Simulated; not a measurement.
# TlI (Pm-3m): further runs

The runs below take TlI through electron localisation function, relaxation of cell and atoms, atomic charges, with HSE03+d4, SVWN5, BLYP.

All numbers are computed with an electronic-structure code; they aren't measurements. Logs are shortened: lines on timing, memory, paths and dates and some standing lists are left out, and cuts for length are marked.

## (1) Starting point

Symmetry: Pm-3m, No. 221, cubic system. Conventional cell: a = 4.198 Å, b = 4.198 Å, c = 4.198 Å, α = 90.00°, β = 90.00°, γ = 90.00°. Around Tl (site symmetry m-3m) lie 8 I at 3.64 Å. I (site symmetry m-3m) is surrounded by 8 Tl at 3.64 Å.

## (2) Electron localisation function, HSE03+d4

The input, run.py:

```python
import json

import ase.io
import numpy as np

import dft as az

atoms = ase.io.read("POSCAR", format="vasp")

calculation = (
    az.Crystal.from_ase(atoms)
    .calculation()
    .kpoints(4, 4, 4)
    .functional(exchange="pbe", correlation="pbe", exact_fraction=0.25, screening=0.3, dispersion="d4")
    .pseudopotentials(kind="paw")
    .scf(tolerance=1e-11)
    .occupations(method="fermi_dirac", width=0.01)
    .density()
    .potential()
    .output_files(volumetric_format="npy")
    .electron_localization_function()
    .forces()
    .stress()
    .band_table(publish=True)
)
outcome = calculation.run(threads=2, events_out="events.jsonl")

report = outcome.report
for line in open("events.jsonl"):
    event = json.loads(line)
    if event["event"] == "scf_iter":
        d = event["data"]
        print(f"SCF {d['iter']:3d}  HF = {d['harris_foulkes_ev']:.6f} eV  dr2 = {d['dr2_ev']:.2e} eV")
    elif event["event"] in ("relax_step", "md_step"):
        d = event["data"]
        print(f"{event['event']} {d['step']:3d}  E = {d['lagrangian_ev']:.6f} eV")
np.set_printoptions(precision=5, suppress=True, linewidth=110)
print("converged:", report["converged"], "after", report["n_iterations"], "iterations")
print(f"free energy {report['free_energy_ev']:.6f} eV, Fermi level {report['fermi_energy_ev']:.4f} eV")
for key in ("band_edges_ev", "magnetization_mub", "site_moments_mub", "site_moments_nc_mub", "forces_ev_ang",
                "stress_gpa"):
    if report.get(key) is not None:
        print(key, np.array(report[key]), sep="\n")
```

The input, POSCAR:

```
TlI
1.0
    4.1980000000      0.0000000000      0.0000000000
    0.0000000000      4.1980000000      0.0000000000
    0.0000000000      0.0000000000      4.1980000000
Tl I
1 1
Direct
    0.0000000000      0.0000000000      0.0000000000
    0.5000000000      0.5000000000      0.5000000000
```

Potentials or basis: built-in PAW.

Launch:

```sh
$ python run.py
```

What it wrote:

```text
DeckWarning: basis.ecutwfc = 420 eV, auto-derived from the records' recommended cutoffs: set by Tl (normal level)
DeckWarning: the engine holds no damping parameters fitted to this dispersion correction and functional, so the run takes those fitted to hse06 (hamiltonian.dispersion, under Limitations)
DeckWarning: output.stress: scf.exx.energy_threshold = 1e-6 eV is looser than the 2e-8 eV advised for a stress under a hybrid functional (1e-8 eV for each atom of the cell: 2). Every SCF of the exchange loop can meet its threshold on dr2 while the loop round them stops early: no threshold on dr2 bounds what that leaves in the stress. Set scf.exx.energy_threshold to 2e-8 eV or tighter. The threshold is the loop's pass mark: a loop [...]
PlacementWarning: RAYON_NUM_THREADS=2 ignored (pool sized by the plan → 2); use plan(threads=…)
RunWarning: dispersion: an atom stands within reach of a switch of its C6 between two reference coordination numbers of its element: through that C6 alone, e_disp changes by 0.025 eV or more while the distances to its neighbours run over a stretch of 0.05 Å that contains this geometry (sites counted from 0 in the run's list of atoms or, in a supercell that it derives, in that cell's: here a list of 2) — site 0 (Tl): coordination [...]
SCF   1  HF = -18958.970791 eV  dr2 = 4.36e-04 eV
SCF   2  HF = -18958.971326 eV  dr2 = 3.61e-05 eV
SCF   1  HF = -18967.143527 eV  dr2 = 1.34e-02 eV
SCF   2  HF = -18967.138861 eV  dr2 = 1.03e-03 eV
SCF   3  HF = -18967.142473 eV  dr2 = 2.78e-04 eV
SCF   4  HF = -18967.142411 eV  dr2 = 1.19e-05 eV
SCF   5  HF = -18967.142412 eV  dr2 = 2.61e-06 eV
SCF   1  HF = -18967.142267 eV  dr2 = 4.28e-07 eV
SCF   2  HF = -18967.142267 eV  dr2 = 4.17e-08 eV
SCF   3  HF = -18967.142267 eV  dr2 = 1.02e-08 eV
SCF   4  HF = -18967.142267 eV  dr2 = 2.41e-10 eV
SCF   5  HF = -18967.142267 eV  dr2 = 1.02e-10 eV
SCF   6  HF = -18967.142267 eV  dr2 = 7.76e-12 eV
converged: True after 13 iterations
free energy -18967.142267 eV, Fermi level 6.8778 eV
band_edges_ev
[5.8322  7.92336]
magnetization_mub
0.0
forces_ev_ang
[[-0. -0.  0.]
 [ 0. -0. -0.]]
stress_gpa
[[ 3.13806  0.      -0.     ]
 [-0.       3.13806  0.     ]
 [ 0.       0.       3.13806]]
```

It took 17 s on 2 threads of Arm Neoverse V1, shared host; peak memory 1.2 GiB.

Results:

```
Free energy            : -18967.1423 eV
Pressure               : 3.1 GPa
Band gap on the k mesh : 2.09 eV, indirect (least direct gap 2.44 eV)
```

Levels at points of the mesh, in eV from the valence-band top:
```tsv
k point	band 13	band 14	band 15	band 16	band 17	band 18
(0.00, 0.00, 0.00)	-1.12	-1.12	-1.12	6.36	6.36	7.28
(0.00, 0.00, -0.50)	-0.49	-0.49	0.00	2.44	5.37	5.37
(0.00, -0.50, -0.50)	-3.06	-3.06	-0.32	5.43	5.43	6.83
(-0.50, -0.50, -0.50)	-2.00	-2.00	-2.00	2.09	2.09	2.09
```

Caveat: the PAW data sets were made with another functional, which shifts forces and pressure a little; spin-orbit coupling is left out, which as a rule narrows the gap of such compounds by several tenths of an eV; the dispersion damping was fitted for another functional or another form of the correction; the thresholds are loose for stress. A k mesh can miss the band edges.

## (3) Relaxation of cell and atoms, SVWN5

The input, run.py:

```python
import json

import ase.io
import numpy as np
from ase.calculators.calculator import CalculationFailed, Calculator
from ase.stress import full_3x3_to_voigt_6_stress
from ase.units import GPa
from ase.optimize import BFGS
from ase.filters import FrechetCellFilter

import dft as az

class DftCalculator(Calculator):
    implemented_properties = ["energy", "free_energy", "forces", "stress", "magmom"]

    def calculate(self, atoms, properties, system_changes):
        super().calculate(atoms, properties, system_changes)
        structure = atoms.copy()
        structure.set_constraint()
        structure.set_momenta(None)
        structure.set_masses(None)
        outcome = (
            az.Crystal.from_ase(structure)
            .calculation()
            .basis(xc_grid=2)
            .kpoints(5, 5, 5)
            .functional(exchange="slater", correlation="vwn5")
            .pseudopotentials(kind="paw", source="jth", xc_functional="pbe")
            .scf(tolerance=2e-10)
            .occupations(method="fixed")
            .forces()
            .stress()
            .run(threads=2)
        )
        if not outcome.report["converged"]:
            raise CalculationFailed("SCF not converged")
        report = outcome.report
        self.results = {
            "free_energy": report["lagrangian_ev"],
            "energy": report["lagrangian_ev"],
            "forces": np.array(report["forces_ev_ang"]),
            "stress": -GPa * full_3x3_to_voigt_6_stress(report["stress_gpa"]),
            "magmom": report["magnetization_mub"],
        }

np.set_printoptions(precision=5, suppress=True, linewidth=110)
atoms = ase.io.read("POSCAR", format="vasp")
atoms.calc = DftCalculator()
BFGS(FrechetCellFilter(atoms)).run(fmax=0.03, steps=30)
print(f"final energy {atoms.get_potential_energy():.6f} eV, volume {atoms.get_volume() / len(atoms):.4f} A^3/atom")
print("stress (GPa)", atoms.get_stress() / GPa)
print("cell (A)", atoms.cell[:], "scaled positions", atoms.get_scaled_positions(wrap=False), sep="\n")
```

POSCAR is that of step 2.

Potentials or basis: JTH PAW.

Launch:

```sh
$ python run.py
```

Wall time 11 s (2 threads of Arm Neoverse V1, shared host); peak memory 0.63 GiB.

It converged, with:

```
Free energy                            : -16091.9792 eV
Relaxed volume                         : 33.62 Å³/atom
Relaxed cell                           : a = 4.066 Å, b = 4.066 Å, c = 4.066 Å, α = 90.00°, β = 90.00°, γ = 90.00°
Space group after relaxing (to 0.05 Å) : Pm-3m (No. 221)
Energy gained by relaxing              : 25.5 meV/atom
Ionic steps                            : 4
Pressure after relaxing                : -0.1 GPa
Band gap on the k mesh                 : 1.71 eV
```

Step by step:
```tsv
step	energy change (eV)	largest force (eV/Å)	pressure (GPa)	volume (Å³)
1	0.0000	0.0000	-2.14	73.98
2	-0.0100	0.0000	-1.97	73.20
3	-0.0496	0.0000	0.47	66.02
4	-0.0510	0.0000	-0.06	67.24
```

Final structure:
```xyz
2
Lattice="4.0663 0.0000 0.0000 0.0000 4.0663 0.0000 0.0000 0.0000 4.0663" Properties=species:S:1:pos:R:3 pbc="T T T"
Tl    0.0000    0.0000    0.0000
I     2.0332    2.0332    2.0332
```

Caveat: odd divisions of the mesh miss points on the zone boundary, where band edges often lie, so the gap on the mesh can be too wide; spin-orbit coupling is left out, which as a rule narrows the gap of such compounds by several tenths of an eV.

## (4) Atomic charges, BLYP (atoms moved at random, drawn with an rms of 0.02 Å)

The input, run.py:

```python
import json

import ase.io
import numpy as np

import dft as az

atoms = ase.io.read("POSCAR", format="vasp")

calculation = (
    az.Crystal.from_ase(atoms)
    .calculation()
    .kpoints(5, 5, 5)
    .functional("blyp")
    .pseudopotentials(kind="nc", accuracy="standard")
    .occupations(method="fermi_dirac", width=0.1)
    .density()
    .potential()
    .output_files(volumetric_format="npy")
    .populations(orbitals="intrinsic")
    .electron_localization_function()
    .forces()
    .stress()
    .band_table(publish=True)
)
outcome = calculation.run(threads=2, events_out="events.jsonl")

report = outcome.report
for line in open("events.jsonl"):
    event = json.loads(line)
    if event["event"] == "scf_iter":
        d = event["data"]
        print(f"SCF {d['iter']:3d}  HF = {d['harris_foulkes_ev']:.6f} eV  dr2 = {d['dr2_ev']:.2e} eV")
    elif event["event"] in ("relax_step", "md_step"):
        d = event["data"]
        print(f"{event['event']} {d['step']:3d}  E = {d['lagrangian_ev']:.6f} eV")
np.set_printoptions(precision=5, suppress=True, linewidth=110)
print("converged:", report["converged"], "after", report["n_iterations"], "iterations")
print(f"free energy {report['free_energy_ev']:.6f} eV, Fermi level {report['fermi_energy_ev']:.4f} eV")
for key in ("band_edges_ev", "magnetization_mub", "site_moments_mub", "site_moments_nc_mub", "forces_ev_ang",
                "stress_gpa", "kpoints_frac", "eigenvalues_ev"):
    if report.get(key) is not None:
        print(key, np.array(report[key]), sep="\n")
```

The input, POSCAR:

```
TlI
1.0
    4.1980000000      0.0000000000      0.0000000000
    0.0000000000      4.1980000000      0.0000000000
    0.0000000000      0.0000000000      4.1980000000
Tl I
1 1
Direct
   -0.0005730000     -0.0001130000      0.0007230000
    0.5052880000      0.4992810000      0.4972250000
```

Potentials or basis: PseudoDojo standard.

Launch:

```sh
$ python run.py
```

It took 16 s on 2 threads of Arm Neoverse V1, shared host; peak memory 0.59 GiB.

The run converged. Its results:

| Item | Value |
| --- | --- |
| Free energy | -1994.5399 eV |
| Pressure | 3.5 GPa |
| Largest force | 0.012 eV/Å |
| Band gap on the k mesh | 2.23 eV, indirect (least direct gap 2.68 eV) |

Forces on the atoms (eV/Å):
```
Tl   0.010 -0.001 -0.006
I   -0.010  0.001  0.006
```

Levels at points of the mesh, in eV from the valence-band top:
```csv
k point,band 6,band 7,band 8,band 9,band 10,band 11,band 12,band 13,band 14
"(0.00, 0.00, 0.00)",-10.16,-4.51,-0.87,-0.87,-0.87,6.10,6.11,6.46,6.47
```

Caveat: the potentials were made for another functional, which shifts forces and pressure; odd divisions of the mesh miss points on the zone boundary, where band edges often lie, so the gap on the mesh can be too wide; spin-orbit coupling is left out, which as a rule narrows the gap of such compounds by several tenths of an eV. A k mesh can miss the band edges.

## (5) Overview

| task | level | potentials or basis | cell | k mesh | cutoff (eV) | smearing | driver | optimizer | fmax | steps | filter | other keys | gap on the mesh (eV) | pressure (GPa) |
| --- | --- | --- | --- | --- | --- | --- | --- | --- | --- | --- | --- | --- | --- | --- |
| electron localisation function | HSE03+d4 | built-in PAW | as given | 4 × 4 × 4 | 420 | fermi-dirac 0.01 eV | chain | - | - | - | - | hamiltonian.dispersion = d4; scf.occupations.method = fermi_dirac; … | 2.09 | 3.1 |
| relaxation of cell and atoms | SVWN5 | JTH PAW | relaxed | 5 × 5 × 5 | 1800 | fixed | calculator | BFGS | 0.03 | 30 | FrechetCellFilter | - | 1.71 | -0.1 |
| atomic charges | BLYP | PseudoDojo standard | atoms moved at random, drawn with an rms of 0.02 Å | 5 × 5 × 5 | 952 | fermi-dirac 0.1 eV | chain | - | - | - | - | - | 2.23 | 3.5 |

Alike in all rows: no spin polarisation.

Caveats: spin-orbit coupling is left out, which as a rule narrows the gap of such compounds by several tenths of an eV; odd divisions of the mesh miss points on the zone boundary, where band edges often lie, so the gap on the mesh can be too wide (some runs); the PAW data sets were made with another functional, which shifts forces and pressure a little (some runs); the dispersion damping was fitted for another functional or another form of the correction (some runs); the thresholds are loose for stress (some runs); the potentials were made for another functional, which shifts forces and pressure (some runs).

Total energies depend on the potentials used, so only differences within one code and one set of settings carry meaning.
